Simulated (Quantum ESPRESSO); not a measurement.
# HfN (Fm-3m) in Quantum ESPRESSO: a series of runs

One crystal, HfN, is run at these levels: PBEsol, PBE; tasks: band structure.

All numbers are computed with Quantum ESPRESSO 7.5; they aren't measurements. Logs are shortened: lines on timing, memory, paths and dates and some standing lists are left out, and cuts for length are marked.

## Step 1: The crystal as given

It takes space group Fm-3m (No. 225, cubic). Conventional cell: a = 4.512 Å, b = 4.512 Å, c = 4.512 Å, α = 90.00°, β = 90.00°, γ = 90.00°. Hf (site symmetry m-3m) is surrounded by 6 N at 2.26 Å. N (site symmetry m-3m) has 6 Hf at 2.26 Å as nearest neighbours.

## Step 2: Band structure, PBEsol, spin-orbit coupling, no magnetisation

Input file pw.in:

```
&CONTROL
  calculation = 'scf'
  prefix = 'pwscf'
  outdir = './tmp'
  pseudo_dir = './pseudo'
  tprnfor = .true.
  tstress = .true.
  disk_io = 'low'
/
&SYSTEM
  ibrav = 0
  nat = 2
  ntyp = 2
  ecutwfc = 84
  nbnd = 30
  occupations = 'smearing'
  smearing = 'fd'
  degauss = 0.00367493
  noncolin = .true.
  lspinorb = .true.
/
&ELECTRONS
  conv_thr = 4d-10
  electron_maxstep = 120
  mixing_beta = 0.5
/
ATOMIC_SPECIES
Hf   178.4900 Hf.upf
N     14.0070 N.upf
CELL_PARAMETERS bohr
   0.0000000000    4.2632221372    4.2632221372
   4.2632221372    0.0000000000    4.2632221372
   4.2632221372    4.2632221372    0.0000000000
ATOMIC_POSITIONS bohr
Hf     0.0000000000    0.0000000000    0.0000000000
N      4.2632221372    4.2632221372    4.2632221372
K_POINTS automatic
10 10 10 0 0 0
```

Input file bands.in:

```
&CONTROL
  calculation = 'bands'
  prefix = 'pwscf'
  outdir = './tmp'
  pseudo_dir = './pseudo'
  disk_io = 'low'
  verbosity = 'high'
/
&SYSTEM
  ibrav = 0
  nat = 2
  ntyp = 2
  ecutwfc = 84
  nbnd = 30
  occupations = 'smearing'
  smearing = 'fd'
  degauss = 0.00367493
  noncolin = .true.
  lspinorb = .true.
/
&ELECTRONS
  conv_thr = 1d-08
  electron_maxstep = 120
  mixing_beta = 0.5
  diago_full_acc = .true.
/
ATOMIC_SPECIES
Hf   178.4900 Hf.upf
N     14.0070 N.upf
CELL_PARAMETERS bohr
   0.0000000000    4.2632221372    4.2632221372
   4.2632221372    0.0000000000    4.2632221372
   4.2632221372    4.2632221372    0.0000000000
ATOMIC_POSITIONS bohr
Hf     0.0000000000    0.0000000000    0.0000000000
N      4.2632221372    4.2632221372    4.2632221372
K_POINTS crystal
60
 0.0000000000  0.0000000000  0.0000000000 1
 0.0625000000  0.0000000000  0.0625000000 1
 0.1250000000  0.0000000000  0.1250000000 1
 0.1875000000  0.0000000000  0.1875000000 1
 0.2500000000  0.0000000000  0.2500000000 1
 0.3125000000  0.0000000000  0.3125000000 1
 0.3750000000  0.0000000000  0.3750000000 1
 0.4375000000  0.0000000000  0.4375000000 1
 0.5000000000  0.0000000000  0.5000000000 1
 0.5000000000  0.0625000000  0.5625000000 1
 0.5000000000  0.1250000000  0.6250000000 1
 0.5000000000  0.1875000000  0.6875000000 1
 0.5000000000  0.2500000000  0.7500000000 1
 0.4375000000  0.3125000000  0.7500000000 1
 0.3750000000  0.3750000000  0.7500000000 1
 0.3375000000  0.3375000000  0.6750000000 1
 0.3000000000  0.3000000000  0.6000000000 1
 0.2625000000  0.2625000000  0.5250000000 1
 0.2250000000  0.2250000000  0.4500000000 1
 0.1875000000  0.1875000000  0.3750000000 1
 0.1500000000  0.1500000000  0.3000000000 1
 0.1125000000  0.1125000000  0.2250000000 1
 0.0750000000  0.0750000000  0.1500000000 1
 0.0375000000  0.0375000000  0.0750000000 1
 0.0000000000  0.0000000000  0.0000000000 1
 0.0625000000  0.0625000000  0.0625000000 1
 0.1250000000  0.1250000000  0.1250000000 1
 0.1875000000  0.1875000000  0.1875000000 1
 0.2500000000  0.2500000000  0.2500000000 1
 0.3125000000  0.3125000000  0.3125000000 1
 0.3750000000  0.3750000000  0.3750000000 1
 0.4375000000  0.4375000000  0.4375000000 1
 0.5000000000  0.5000000000  0.5000000000 1
 0.5250000000  0.4500000000  0.5250000000 1
 0.5500000000  0.4000000000  0.5500000000 1
 0.5750000000  0.3500000000  0.5750000000 1
 0.6000000000  0.3000000000  0.6000000000 1
 0.6250000000  0.2500000000  0.6250000000 1
 0.5833333333  0.2500000000  0.6666666667 1
 0.5416666667  0.2500000000  0.7083333333 1
 0.5000000000  0.2500000000  0.7500000000 1
 0.5000000000  0.2857142857  0.7142857143 1
 0.5000000000  0.3214285714  0.6785714286 1
 0.5000000000  0.3571428571  0.6428571429 1
 0.5000000000  0.3928571429  0.6071428571 1
 0.5000000000  0.4285714286  0.5714285714 1
 0.5000000000  0.4642857143  0.5357142857 1
 0.5000000000  0.5000000000  0.5000000000 1
 0.4821428571  0.4821428571  0.5357142857 1
 0.4642857143  0.4642857143  0.5714285714 1
 0.4464285714  0.4464285714  0.6071428571 1
 0.4285714286  0.4285714286  0.6428571429 1
 0.4107142857  0.4107142857  0.6785714286 1
 0.3928571429  0.3928571429  0.7142857143 1
 0.3750000000  0.3750000000  0.7500000000 1
 0.6250000000  0.2500000000  0.6250000000 1
 0.5937500000  0.1875000000  0.5937500000 1
 0.5625000000  0.1250000000  0.5625000000 1
 0.5312500000  0.0625000000  0.5312500000 1
 0.5000000000  0.0000000000  0.5000000000 1
```

Potentials or basis: PseudoDojo 0.4 FR PBEsol standard.

Command:

```sh
$ OMP_NUM_THREADS=1 pw.x -in pw.in > pw.out
$ OMP_NUM_THREADS=1 pw.x -in bands.in > bands.out
```

pw.out:

```text
This program is part of the open-source Quantum ESPRESSO suite
     for quantum simulation of materials; please cite
         "P. Giannozzi et al., J. Phys.:Condens. Matter 21 395502 (2009);
         "P. Giannozzi et al., J. Phys.:Condens. Matter 29 465901 (2017);
         "P. Giannozzi et al., J. Chem. Phys. 152 154105 (2020);
     in publications or presentations arising from this work. More details at

     Message from routine setup:
     using ibrav=0 with symmetry is DISCOURAGED, use correct ibrav instead

     G-vector sticks info
     --------------------
     sticks:   dense  smooth     PW     G-vecs:    dense   smooth      PW
     Sum         847     847    253                16145    16145    2733

     Using Slab Decomposition

     bravais-lattice index     =            0
     lattice parameter (alat)  =       6.0291  a.u.
     unit-cell volume          =     154.9687 (a.u.)^3
     number of atoms/cell      =            2
     number of atomic types    =            2
     number of electrons       =        17.00
     number of Kohn-Sham states=           30
     kinetic-energy cutoff     =      84.0000  Ry
     charge density cutoff     =     336.0000  Ry
     scf convergence threshold =      4.0E-10
     mixing beta               =       0.5000
     number of iterations used =            8  plain     mixing
     Exchange-correlation= PBESOL
                           (   1   4  10   8   0   0   0)
     Non magnetic calculation with spin-orbit

     celldm(1)=   6.029107  celldm(2)=   0.000000  celldm(3)=   0.000000
     celldm(4)=   0.000000  celldm(5)=   0.000000  celldm(6)=   0.000000

     crystal axes: (cart. coord. in units of alat)
               a(1) = (   0.000000   0.707107   0.707107 )
               a(2) = (   0.707107   0.000000   0.707107 )
               a(3) = (   0.707107   0.707107   0.000000 )

     reciprocal axes: (cart. coord. in units 2 pi/alat)
               b(1) = ( -0.707107  0.707107  0.707107 )
               b(2) = (  0.707107 -0.707107  0.707107 )
               b(3) = (  0.707107  0.707107 -0.707107 )

     PseudoPot. # 1 for Hf read from file:
     Hf.upf
     Pseudo is Norm-conserving + core correction, Zval = 12.0
     Generated using ONCVPSP code by D. R. Hamann
     Using radial grid of 1696 points, 14 beta functions with:
                l(1) =   0
                l(2) =   0
                l(3) =   1
                l(4) =   1
                l(5) =   1
                l(6) =   1
                l(7) =   2
                l(8) =   2
                l(9) =   2
               l(10) =   2
               l(11) =   3
               l(12) =   3
               l(13) =   3
               l(14) =   3

     PseudoPot. # 2 for N  read from file:
     N.upf
     Pseudo is Norm-conserving + core correction, Zval =  5.0
     Generated using ONCVPSP code by D. R. Hamann
     Using radial grid of 1070 points,  6 beta functions with:
                l(1) =   0
                l(2) =   0
                l(3) =   1
                l(4) =   1
                l(5) =   1
                l(6) =   1

     atomic species   valence    mass     pseudopotential
     Hf               12.00   178.49000     Hf( 1.00)
     N                 5.00    14.00700     N ( 1.00)

     48 Sym. Ops., with inversion, found

   Cartesian axes

     site n.     atom                  positions (alat units)
         1        Hf     tau(   1) = (   0.0000000   0.0000000   0.0000000  )
         2        N      tau(   2) = (   0.7071068   0.7071068   0.7071068  )

     number of k points=    47  Fermi-Dirac smearing, width (Ry)=  0.0037
                       cart. coord. in units 2pi/alat
        k(    1) = (   0.0000000   0.0000000   0.0000000), wk =   0.0010000
        k(    2) = (   0.0707107   0.0707107  -0.0707107), wk =   0.0080000
        k(    3) = (   0.1414214   0.1414214  -0.1414214), wk =   0.0080000
        k(    4) = (   0.2121320   0.2121320  -0.2121320), wk =   0.0080000
        k(    5) = (   0.2828427   0.2828427  -0.2828427), wk =   0.0080000
        k(    6) = (  -0.3535534  -0.3535534   0.3535534), wk =   0.0040000
[... 39 lines left out ...]
        k(   46) = (  -0.0707107  -0.3535534   0.6363961), wk =   0.0240000
        k(   47) = (  -0.7071068   0.2828427   0.0000000), wk =   0.0120000

     Dense  grid:    16145 G-vectors     FFT dimensions: (  36,  36,  36)

     Initial potential from superposition of free atoms

     starting charge      16.9983, renormalised to      17.0000
     Starting wfcs are   28 randomized atomic wfcs +    2 random wfcs

     Self-consistent Calculation

     iteration #  1     ecut=    84.00 Ry     beta= 0.50
     Davidson diagonalization with overlap
     ethr =  1.00E-02,  avg # of iterations =  4.8

     total energy              =    -133.76758568 Ry
     estimated scf accuracy    <       0.49214709 Ry

     iteration #  2     ecut=    84.00 Ry     beta= 0.50
     Davidson diagonalization with overlap
     ethr =  2.89E-03,  avg # of iterations =  2.0

     total energy              =    -133.91434880 Ry
     estimated scf accuracy    <       0.24001139 Ry

     iteration #  3     ecut=    84.00 Ry     beta= 0.50
     Davidson diagonalization with overlap
     ethr =  1.41E-03,  avg # of iterations =  1.4
[... 43 lines left out ...]
     total energy              =    -133.95728855 Ry
     estimated scf accuracy    <          1.8E-09 Ry

     iteration # 10     ecut=    84.00 Ry     beta= 0.50
     Davidson diagonalization with overlap
     ethr =  1.04E-11,  avg # of iterations =  3.0

     total energy              =    -133.95728854 Ry
     estimated scf accuracy    <       0.00000002 Ry

     iteration # 11     ecut=    84.00 Ry     beta= 0.50
     Davidson diagonalization with overlap
     ethr =  1.04E-11,  avg # of iterations =  2.4

     End of self-consistent calculation

          k = 0.0000 0.0000 0.0000 (  1989 PWs)   bands (ev):

   -43.8036 -43.8036 -17.9707 -17.9707 -10.1171 -10.1171 -10.1171 -10.1171
     1.1871   1.1871  15.5282  15.5282  15.7193  15.7193  15.7193  15.7193
    18.1773  18.1773  18.1773  18.1773  18.4746  18.4746  20.4762  20.4762
    20.6575  20.6575  20.6575  20.6575  28.1605  28.1605

          k = 0.0707 0.0707-0.0707 (  2028 PWs)   bands (ev):

   -43.7975 -43.7975 -17.9930 -17.9930 -10.2121 -10.2121 -10.1272 -10.1272
     1.4245   1.4245  14.7115  14.7115  15.0731  15.0731  15.1315  15.1315
    18.4360  18.4360  18.5408  18.5408  18.7676  18.7676  21.1708  21.1708
    21.3931  21.3931  21.4048  21.4048  28.9221  28.9221

          k = 0.1414 0.1414-0.1414 (  2012 PWs)   bands (ev):

   -43.7816 -43.7816 -18.0518 -18.0518 -10.4472 -10.4472 -10.1535 -10.1535
     2.0601   2.0601  13.0350  13.0350  14.0793  14.0793  14.0855  14.0855
    18.8769  18.8769  19.3909  19.3909  19.5296  19.5296  22.5992  22.5992
    23.0586  23.0586  23.0939  23.0939  30.7518  30.7518
[... 178 lines left out ...]
   -43.7207 -43.7207 -18.2564 -18.2564 -10.9017 -10.9017 -10.5189 -10.5189
     2.4286   2.4286  12.8786  12.8786  13.9710  13.9710  14.7014  14.7014
    15.9003  15.9003  23.2033  23.2033  23.6307  23.6307  24.1269  24.1269
    24.5876  24.5876  26.9659  26.9659  28.2748  28.2748

          k = 0.0000-0.5657 0.5657 (  2038 PWs)   bands (ev):

   -43.7194 -43.7194 -18.2615 -18.2615 -10.8953 -10.8953 -10.5619 -10.5619
     2.6916   2.6916  12.6513  12.6513  13.2317  13.2317  14.0789  14.0789
    17.0595  17.0595  22.9577  22.9577  23.5195  23.5195  24.6181  24.6181
    24.9292  24.9292  27.1119  27.1119  29.1394  29.1394

          k =-0.7071 0.0000 0.0000 (  2044 PWs)   bands (ev):

   -43.7187 -43.7187 -18.2625 -18.2625 -10.9238 -10.9238 -10.5103 -10.5103
     2.2806   2.2806  13.1123  13.1123  14.7935  14.7935  14.8731  14.8731
    15.1723  15.1723  22.7717  22.7717  23.8772  23.8772  24.4704  24.4704
    24.5161  24.5161  26.7122  26.7122  27.6563  27.6563

          k = 0.2828 0.1414 0.0000 (  2006 PWs)   bands (ev):

   -43.7689 -43.7689 -18.0960 -18.0960 -10.5510 -10.5510 -10.2414 -10.2414
     2.3988   2.3988  12.0585  12.0585  13.8697  13.8697  14.3016  14.3016
    17.8179  17.8179  20.5784  20.5784  21.2340  21.2340  21.5565  21.5565
    23.1384  23.1384  25.8240  25.8240  32.0872  32.0872

          k = 0.3536 0.2121-0.0707 (  2015 PWs)   bands (ev):

   -43.7517 -43.7517 -18.1577 -18.1577 -10.7439 -10.7439 -10.3001 -10.3001
     2.9603   2.9603  11.2955  11.2955  13.1209  13.1209  13.6706  13.6706
    18.4480  18.4480  21.3384  21.3384  22.2850  22.2850  22.7331  22.7331
    24.5903  24.5903  27.0100  27.0100  31.3527  31.3527

          k =-0.2828-0.4243 0.5657 (  2011 PWs)   bands (ev):

   -43.7377 -43.7377 -18.2078 -18.2078 -10.8942 -10.8942 -10.3447 -10.3447
     3.4276   3.4276  10.7196  10.7196  12.7122  12.7122  13.1193  13.1193
    19.4513  19.4513  22.1027  22.1027  22.3394  22.3394  24.2176  24.2176
    25.9858  25.9858  27.6767  27.6767  29.9261  29.9261
[... 52 lines left out ...]
   -43.7206 -43.7206 -18.2577 -18.2577 -10.8791 -10.8791 -10.5687 -10.5687
     2.7820   2.7820  12.4925  12.4925  13.1908  13.1908  13.7429  13.7429
    17.6045  17.6045  22.1811  22.1811  23.7985  23.7985  24.2818  24.2818
    25.3094  25.3094  27.6244  27.6244  29.3136  29.3136

          k = 0.0000-0.4243 0.5657 (  2012 PWs)   bands (ev):

   -43.7214 -43.7214 -18.2565 -18.2565 -10.8796 -10.8796 -10.5734 -10.5734
     3.0452   3.0452  11.8789  11.8789  12.9936  12.9936  13.4251  13.4251
    18.9627  18.9627  21.0947  21.0947  23.4666  23.4666  24.5156  24.5156
    25.6788  25.6788  28.7077  28.7077  30.4193  30.4193

          k =-0.7071 0.1414 0.0000 (  2028 PWs)   bands (ev):

   -43.7187 -43.7187 -18.2630 -18.2630 -10.9009 -10.9009 -10.5522 -10.5522
     2.4898   2.4898  12.9995  12.9995  13.8979  13.8979  14.0527  14.0527
    16.5196  16.5196  23.1181  23.1181  23.4147  23.4147  24.3071  24.3071
    24.9826  24.9826  26.8670  26.8670  28.5179  28.5179

          k =-0.1414-0.4243 0.7071 (  2016 PWs)   bands (ev):

   -43.7239 -43.7239 -18.2482 -18.2482 -10.8665 -10.8665 -10.5519 -10.5519
     3.0161   3.0161  11.9001  11.9001  13.0257  13.0257  13.4223  13.4223
    18.7435  18.7435  21.2611  21.2611  23.5439  23.5439  24.0106  24.0106
    25.9660  25.9660  28.4976  28.4976  29.6547  29.6547

          k =-0.0707-0.3536 0.6364 (  2016 PWs)   bands (ev):

   -43.7206 -43.7206 -18.2585 -18.2585 -10.8603 -10.8603 -10.6041 -10.6041
     3.0244   3.0244  12.0323  12.0323  12.9250  12.9250  13.4097  13.4097
    19.8014  19.8014  19.9577  19.9577  23.8626  23.8626  24.6014  24.6014
    25.2214  25.2214  29.1397  29.1397  30.2499  30.2499

          k =-0.7071 0.2828 0.0000 (  2002 PWs)   bands (ev):

   -43.7186 -43.7186 -18.2639 -18.2639 -10.8452 -10.8452 -10.6384 -10.6384
     2.8622   2.8622  12.6250  12.6250  12.9208  12.9208  13.5026  13.5026
    18.6141  18.6141  20.9769  20.9769  23.9139  23.9139  24.4694  24.4694
    25.0315  25.0315  28.6164  28.6164  30.1582  30.1582

     the Fermi energy is    18.6917 ev

!    total energy              =    -133.95728855 Ry
     estimated scf accuracy    <          1.9E-11 Ry
     smearing contrib. (-TS)   =      -0.00041709 Ry
     internal energy E=F+TS    =    -133.95687145 Ry

     The total energy is F=E-TS. E is the sum of the following terms:
     one-electron contribution =      -6.65054301 Ry
     hartree contribution      =      13.55103906 Ry
     xc contribution           =     -34.64549212 Ry
     ewald contribution        =    -106.21187538 Ry

     convergence has been achieved in  11 iterations

     Forces acting on atoms (cartesian axes, Ry/au):

     atom    1 type  1   force =     0.00000000    0.00000000   -0.00000000
     atom    2 type  2   force =     0.00000000   -0.00000000    0.00000000

     Total force =     0.000000     Total SCF correction =     0.000000

     Computing stress (Cartesian axis) and pressure

          total   stress  (Ry/bohr**3)                   (kbar)     P=      -27.55
  -0.00018730  -0.00000000  -0.00000000          -27.55       -0.00       -0.00
  -0.00000000  -0.00018730  -0.00000000           -0.00      -27.55       -0.00
  -0.00000000  -0.00000000  -0.00018730           -0.00       -0.00      -27.55

=------------------------------------------------------------------------------=
   JOB DONE.
=------------------------------------------------------------------------------=
```

It took 3.4 min on 1 thread of Arm Neoverse V1, shared host; peak memory 0.16 GiB.

Results:

```
Free energy            : -1822.5818 eV
Pressure               : -2.8 GPa
Band gap on the k mesh : none (metal or under the smearing width)
```

Levels at the corners of the path, in eV from the Fermi level:
| point | band 12 | band 13 | band 14 | band 15 | band 16 | band 17 | band 18 | band 19 | band 20 | band 21 |
| --- | --- | --- | --- | --- | --- | --- | --- | --- | --- | --- |
| Γ | -3.16 | -2.97 | -2.97 | -2.97 | -2.97 | -0.51 | -0.51 | -0.51 | -0.51 | -0.22 |
| X | -5.58 | -3.90 | -3.90 | -3.82 | -3.82 | -3.52 | -3.52 | 4.08 | 4.08 | 5.19 |
| W | -6.23 | -5.84 | -5.84 | -5.23 | -5.23 | 1.03 | 1.03 | 1.16 | 1.16 | 5.29 |
| K | -6.48 | -5.59 | -5.59 | -4.95 | -4.95 | -0.90 | -0.90 | 3.83 | 3.83 | 4.47 |
| Γ | -3.16 | -2.97 | -2.97 | -2.97 | -2.97 | -0.51 | -0.51 | -0.51 | -0.51 | -0.22 |
| L | -8.98 | -6.30 | -6.30 | -6.24 | -6.24 | 3.20 | 3.20 | 3.61 | 3.61 | 3.84 |
| U | -6.48 | -5.59 | -5.59 | -4.95 | -4.95 | -0.90 | -0.90 | 3.83 | 3.83 | 4.47 |
| W | -6.23 | -5.84 | -5.84 | -5.23 | -5.23 | 1.03 | 1.03 | 1.16 | 1.16 | 5.29 |
| L | -8.98 | -6.30 | -6.30 | -6.24 | -6.24 | 3.20 | 3.20 | 3.61 | 3.61 | 3.84 |
| K | -6.48 | -5.59 | -5.59 | -4.95 | -4.95 | -0.90 | -0.90 | 3.83 | 3.83 | 4.47 |
| U | -6.48 | -5.59 | -5.59 | -4.95 | -4.95 | -0.90 | -0.90 | 3.83 | 3.83 | 4.47 |
| X | -5.58 | -3.90 | -3.90 | -3.82 | -3.82 | -3.52 | -3.52 | 4.08 | 4.08 | 5.19 |

## Step 3: Band structure, PBEsol

Input file pw.in:

```
&CONTROL
  calculation = 'scf'
  prefix = 'pwscf'
  outdir = './tmp'
  pseudo_dir = './pseudo'
  tprnfor = .true.
  tstress = .true.
  disk_io = 'low'
/
&SYSTEM
  ibrav = 0
  A = 3.1904658
  nat = 2
  ntyp = 2
  ecutwfc = 45
  ecutrho = 360
  nbnd = 15
  occupations = 'smearing'
  smearing = 'fd'
  degauss = 0.00367493
/
&ELECTRONS
  conv_thr = 4d-10
  electron_maxstep = 120
  mixing_beta = 0.5
/
ATOMIC_SPECIES
Hf   178.4900 hf_pbesol_v1.uspp.F.UPF
N     14.0070 n_pbesol_v1.2.uspp.F.UPF
CELL_PARAMETERS alat
   0.0000000000    0.7071067805    0.7071067805
   0.7071067805    0.0000000000    0.7071067805
   0.7071067805    0.7071067805    0.0000000000
ATOMIC_POSITIONS alat
Hf     0.0000000000    0.0000000000    0.0000000000
N      0.7071067805    0.7071067805    0.7071067805
K_POINTS automatic
10 10 10 0 0 0
```

Edit bands.in of step 2 so:

```diff
@@ -10,6 +10,8 @@
   ibrav = 0
+  A = 3.1904658
   nat = 2
   ntyp = 2
-  ecutwfc = 84
-  nbnd = 30
+  ecutwfc = 45
+  ecutrho = 360
+  nbnd = 15
   occupations = 'smearing'
@@ -17,4 +19,2 @@
   degauss = 0.00367493
-  noncolin = .true.
-  lspinorb = .true.
 /
@@ -27,11 +27,11 @@
 ATOMIC_SPECIES
-Hf   178.4900 Hf.upf
-N     14.0070 N.upf
-CELL_PARAMETERS bohr
-   0.0000000000    4.2632221372    4.2632221372
-   4.2632221372    0.0000000000    4.2632221372
-   4.2632221372    4.2632221372    0.0000000000
-ATOMIC_POSITIONS bohr
+Hf   178.4900 hf_pbesol_v1.uspp.F.UPF
+N     14.0070 n_pbesol_v1.2.uspp.F.UPF
+CELL_PARAMETERS alat
+   0.0000000000    0.7071067805    0.7071067805
+   0.7071067805    0.0000000000    0.7071067805
+   0.7071067805    0.7071067805    0.0000000000
+ATOMIC_POSITIONS alat
 Hf     0.0000000000    0.0000000000    0.0000000000
-N      4.2632221372    4.2632221372    4.2632221372
+N      0.7071067805    0.7071067805    0.7071067805
 K_POINTS crystal
```

Potentials or basis: GBRV 1.5 PBEsol.

Command:

```sh
$ OMP_NUM_THREADS=1 pw.x -in pw.in > pw.out
$ OMP_NUM_THREADS=1 pw.x -in bands.in > bands.out
```

Run time: 18 s. Hardware: 1 thread of Arm Neoverse V1, shared host; peak memory 0.16 GiB.

Results (log left out):

| Item | Value |
| --- | --- |
| Free energy | -2434.1816 eV |
| Pressure | -2.8 GPa |
| Band gap on the k mesh | none (metal or under the smearing width) |

Levels at the corners of the path, in eV from the Fermi level:
```tsv
point	band 6	band 7	band 8	band 9	band 10	band 11
Γ	-3.04	-3.04	-3.04	-0.40	-0.40	-0.40
X	-5.44	-3.89	-3.71	-3.71	4.10	5.58
W	-6.22	-5.51	-5.51	1.10	1.10	5.59
K	-6.40	-5.56	-5.00	-0.90	3.88	4.48
Γ	-3.04	-3.04	-3.04	-0.40	-0.40	-0.40
L	-8.97	-6.25	-6.25	3.28	3.72	3.72
U	-6.40	-5.56	-5.00	-0.90	3.88	4.48
W	-6.22	-5.51	-5.51	1.10	1.10	5.59
L	-8.97	-6.25	-6.25	3.28	3.72	3.72
K	-6.40	-5.56	-5.00	-0.90	3.88	4.48
U	-6.40	-5.56	-5.00	-0.90	3.88	4.48
X	-5.44	-3.89	-3.71	-3.71	4.10	5.58
```

Caveat: spin-orbit coupling is left out, which moves the levels of the heavy elements.

(Part 1 of 2 ends here.)
